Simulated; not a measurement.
All cells below were computed with PBE (plane-wave PAW, no spin polarisation, atoms fixed as given).

Question: Which of them gave these results: no gap, pressure 9.6 GPa, largest force 0.00 eV/Å, largest positive Bader charge +0.81 e?
A.
YGe2Ru2 (420 eV, 7×7×7 mesh on the cell that ran, as a rule the primitive one, gaussian 0.0144 eV)
```
Y Ge Ru
1.0
     0.00000    4.14504    0.00000
     4.14504    0.00000    0.00000
     2.07252    2.07252   -5.15579
Y Ge Ru
1 2 2
Cartesian
  0.0000 0.0000 0.0000
  2.0725 2.0725 -1.2580
  4.1450 4.1450 -3.8978
  2.0725 4.1450 -2.5779
  4.1450 2.0725 -2.5779
```
B.
Ba2ZnBi2 (420 eV, 5×5×5 mesh on the cell that ran, as a rule the primitive one, fermi-dirac 0.0213 eV)
```cif
data_structure
_symmetry_space_group_name_H-M 'Ibam'
_symmetry_Int_Tables_number 72
_cell_length_a 7.2731
_cell_length_b 14.3114
_cell_length_c 7.0823
_cell_angle_alpha 90.000
_cell_angle_beta 90.000
_cell_angle_gamma 90.000
_cell_volume 737.18
loop_
_atom_site_label
_atom_site_type_symbol
_atom_site_symmetry_multiplicity
_atom_site_Wyckoff_symbol
_atom_site_fract_x
_atom_site_fract_y
_atom_site_fract_z
_atom_site_occupancy
Ba1 Ba 8 j 0.20673 0.13587 0.50000 1
Bi1 Bi 8 j 0.21129 0.38627 0.50000 1
Zn1 Zn 4 b 0.50000 0.00000 0.25000 1
```
C.
InSe (420 eV, 10×10×10 mesh on the cell that ran, as a rule the primitive one, fermi-dirac 0.0671 eV)
Space group Fm-3m (No. 225). a = 5.655 Å, b = 5.655 Å, c = 5.655 Å, α = 90.00°, β = 90.00°, γ = 90.00°
```json
{"atom": "In", "site": "4a", "symmetry": "m-3m", "x": "0.0000", "y": "0.0000", "z": "0.0000"}
{"atom": "Se", "site": "4b", "symmetry": "m-3m", "x": "0.5000", "y": "0.0000", "z": "0.0000"}
```

Answer: C. The others gave Ba2ZnBi2: gap 0.18 eV, 1.4 GPa; YGe2Ru2: no gap, 0.4 GPa.

Origins: Ba2ZnBi2, a database entry at a rescaled volume; YGe2Ru2, a known structure type with other elements, at an estimated volume; InSe, a known structure type with other elements, at an estimated volume. Caveats for one or more cells: no spin-orbit coupling, which can shift this gap by tenths of an eV; many states at the Fermi level without spin polarisation, so a magnetic state may lie lower.

Timing: 3 timed runs behind this (inputs of 2 to 10 atoms) took 8.7 s to 3.8 min of wall time each, on one thread (processor not recorded). The program was a development build.
